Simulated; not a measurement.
The system is CsGeBr3.

```xyz
5
Lattice="3.9693 2.2917 3.3350 -3.9693 2.2917 3.3350 0.0000 -4.5833 3.3350" Properties=species:S:1:pos:R:3 pbc="T T T"
Cs    0.0000    0.0000    0.0130
Br    1.8926   -1.0927    3.4671
Br    0.0000    2.1854    3.4671
Br   -1.8926   -1.0927    3.4671
Ge    0.0000    0.0000    4.7732
```

The cell comes from a database or a generator and needn't be the stable form of this composition.

* Program: an electronic-structure code
* Task: single point
* Functional: PBEsol
* Potentials or basis: built-in PAW
* Cutoff: 420 eV (not typed: the program's choice for these potentials)
* k mesh: 5 × 5 × 5
* Occupations: fermi-dirac, width 0.05 eV
* Spin: no spin polarisation

On this cell: pressure -0.7 GPa; largest force 0.144 eV/Å; band gap on the k mesh 2.18 eV, direct.

The same run follows on a disturbed copy (atoms moved at random, drawn with an rms of 0.05 Å):

```
Cs Br Ge
1.0
     3.96928    2.29167    3.33497
    -3.96928    2.29167    3.33497
     0.00000   -4.58333    3.33497
Cs Br Ge
1 3 1
Direct
  0.00411 0.00773 0.99654
  0.51455 0.03630 0.50739
  0.49776 0.51296 0.02635
  0.03628 0.51190 0.50013
  0.48316 0.47425 0.47158
```

**Question.** What does the disturbed cell give?

**Answer.** The energy moves by +3.7 meV/atom; pressure -0.4 GPa; largest force 0.417 eV/Å; band gap on the k mesh 2.15 eV, direct.

Forces in eV/Å, atoms in the order of the input:
```
Cs   0.003  0.000  0.000
Br   0.189 -0.093 -0.191
Br   0.068  0.133 -0.085
Br  -0.082 -0.089 -0.097
Ge  -0.178  0.050  0.374
```

Stress tensor (GPa, compression positive):
```
-0.40 -0.01 -0.19
-0.01 -0.40  0.06
-0.19  0.06 -0.35
```

Caveats: odd divisions of the mesh miss points on the zone boundary, where band edges often lie, so the gap on the mesh can be too wide; spin-orbit coupling is left out, which moves the levels of the heavy elements; the PAW data sets come from PBE, with cores solved anew for the run's functional, which leaves a small shift of forces and pressure.

A k mesh can miss the band edges.

Time and hardware: of two timed runs behind this (PBEsol single point; inputs of 5 atoms), the shorter needed 8 s of wall time and the longer 23 s, on 2 threads of Arm Neoverse V1. Launch command: `dft run input.yaml --threads 2 --pin off --max-ram 5632MiB --backend cpu --events-out ev --progress --plain --runs-dir out`. The hosts were shared, so the times are rough. The program was a development build.
